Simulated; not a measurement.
The following input was run with an electronic-structure code.

```yaml
crystal:
  lattice:
    - [-0.013045115, 3.54058464, 3.562794595]
    - [3.583785035, -0.023022965, 3.572772445]
    - [3.57739182, 3.544169275, -0.01662975]
  atoms:
    - { symbol: K, position: [0.2390082533, 0.2477269652, 0.2653051008] }
    - { symbol: K, position: [0.7605019618, 0.7454647544, 0.7483655798] }
    - { symbol: S, position: [0.0004897849, 0.0068082803, -0.0136706806] }
basis:
  ecutwfc: 420
kpoints:
  mp_grid: { grid: [6, 6, 6] }
hamiltonian:
  xc: pbe
scf:
  occupations: { method: gaussian, width: 0.02 }
output:
  forces: true
  stress: true
  eigenvalues: true
  populations: true
  write_density: true
  write_potential: true
  elf: true
  volumetric_format: npy
```

Launched with
```bash
dft run input.yaml --threads 1 --pin off --max-ram 1331MiB --backend cpu --events-out ev --progress --plain --runs-dir out
```

Theory: DFT PBE, scalar-relativistic, plane waves, PAW.

Part of what the program printed, abridged (iterations and final results):

```
SCF iter   1: F=—  HF=-3980.726026 eV  |F-HF|=—  |Δ(HF+E_count)|=         —  Δρ=8.45e-4  dr2=1.36e-3  ethr=1.77e-3  ⟨swp⟩=6.3  Hψ=10545  notcnv=0
SCF iter   2: F=—  HF=-3980.724852 eV  |F-HF|=—  |Δ(HF+E_count)|=   1.17e-3  Δρ=5.89e-4  dr2=5.24e-4  ethr=5.67e-6  ⟨swp⟩=2.1  Hψ=4293  notcnv=0
SCF iter   3: F=—  HF=-3980.724724 eV  |F-HF|=—  |Δ(HF+E_count)|=   1.28e-4  Δρ=1.76e-4  dr2=2.46e-5  ethr=2.18e-6  ⟨swp⟩=2.0  Hψ=2222  notcnv=0
SCF iter   4: F=—  HF=-3980.724759 eV  |F-HF|=—  |Δ(HF+E_count)|=   3.47e-5  Δρ=1.33e-4  dr2=2.38e-5  ethr=1.02e-7  ⟨swp⟩=2.0  Hψ=3059  notcnv=0
SCF iter   5: F=—  HF=-3980.724754 eV  |F-HF|=—  |Δ(HF+E_count)|=   5.51e-6  Δρ=6.53e-5  dr2=5.57e-6  ethr=9.91e-8  ⟨swp⟩=2.0  Hψ=2033  notcnv=0
SCF iter   6: F=—  HF=-3980.724752 eV  |F-HF|=—  |Δ(HF+E_count)|=   1.31e-6  Δρ=2.69e-5  dr2=9.00e-7  ethr=2.32e-8  ⟨swp⟩=2.0  Hψ=2163  notcnv=0
SCF iter   7: F=-3980.724752 eV  HF=-3980.724752 eV  |F-HF|=1.01e-9  |Δ(HF+E_count)|=   2.16e-7  Δρ=1.24e-6  dr2=2.43e-9  ethr=4.17e-10  ⟨swp⟩=6.0  Hψ=10976  notcnv=0
SCF 1 converged in 7 iterations: F = -3980.724752 eV  dr2 = 2.43e-9
SCF converged after 7 iterations
Free energy (F): -3980.724752 eV
Harris-Foulkes:  -3980.724752 eV  (|F-HF|=1.01e-9)
Internal energy: -3980.724752 eV  (E = F + TS)
E sigma→0 (E₀):  -3980.724752 eV
Fermi energy:    4.684073 eV
--- Per-component energies (eV) ---
  E_band       = -206.993832
  E_kinetic    = 618.736739
  E_local      = -1309.336239  (includes V_loc(G=0)·N_el)
  E_nonlocal   = 54.042810
  E_hartree    = 456.389232
  E_xc         = -369.733800
  E_vxc        = -420.245680  (∫ρ·V_xc dr)
  E_paw        = -2164.199020  (= ΣΔE_a)
  E_vpaw       = -62.969747  (= ΣTr[D̂ρ^β])
  E_aug_tail   = -0.000005  (compensation charges beyond the density's cutoff)
  E_ewald      = -1266.624470
  E_smearing   =  0.000000  (= −TS)
--- Forces (eV/Å), atoms counted from 1 ---
  atom   1  K     -0.17023774    -0.11282751     0.20406004
  atom   2  K      0.02069844    -0.14451179    -0.05811042
  atom   3  S      0.14954616     0.25734984    -0.14595692
--- Stress (GPa, compression-positive) ---
        3.198150       0.469970       0.077119
        0.469970       3.361560      -0.241388
        0.077119      -0.241388       3.267347
  P = ⅓ Tr σ = 3.2757 GPa (32.757 kbar)
--- Band table (eV; the first three rows and the last of 112) ---
  k-point 0: bands = ["-25.6953", "-25.5682", "-9.3403", "-9.3263", "-9.3161", "-9.0129", "-9.0086", "-9.0034", "-6.3681", "3.0249", "3.0325", "3.0518", "6.0020", "8.7939", "8.8289", "11.0919"]
  k-point 1: bands = ["-25.6865", "-25.5762", "-9.3271", "-9.3127", "-9.3043", "-9.0804", "-9.0336", "-9.0302", "-6.2775", "2.8687", "3.0804", "3.0991", "6.5747", "8.8499", "8.9166", "10.5363"]
  k-point 2: bands = ["-25.6629", "-25.5981", "-9.3355", "-9.2661", "-9.2634", "-9.1849", "-9.0986", "-9.0863", "-6.1144", "2.7069", "3.1834", "3.1986", "7.5895", "9.0458", "9.1776", "9.6185"]
  k-point 111: bands = ["-25.6312", "-25.6287", "-9.3647", "-9.2363", "-9.2116", "-9.1977", "-9.1536", "-9.1348", "-6.0516", "2.6824", "3.2108", "3.2418", "8.2238", "8.8581", "9.2119", "9.3734"]
--- Löwdin populations: 3 sites ---
  site symbol q [e]
     0      K      8.2831
     1      K      8.2835
     2      S      7.2685
  spilling = 0.006874 (of n_electrons = 24.000000)
```

The calculation finished and met its thresholds.

Time and hardware: the PBE single point behind this (3 atoms in its input) took 47 s of wall time on one thread (processor not recorded). The program was a development build.
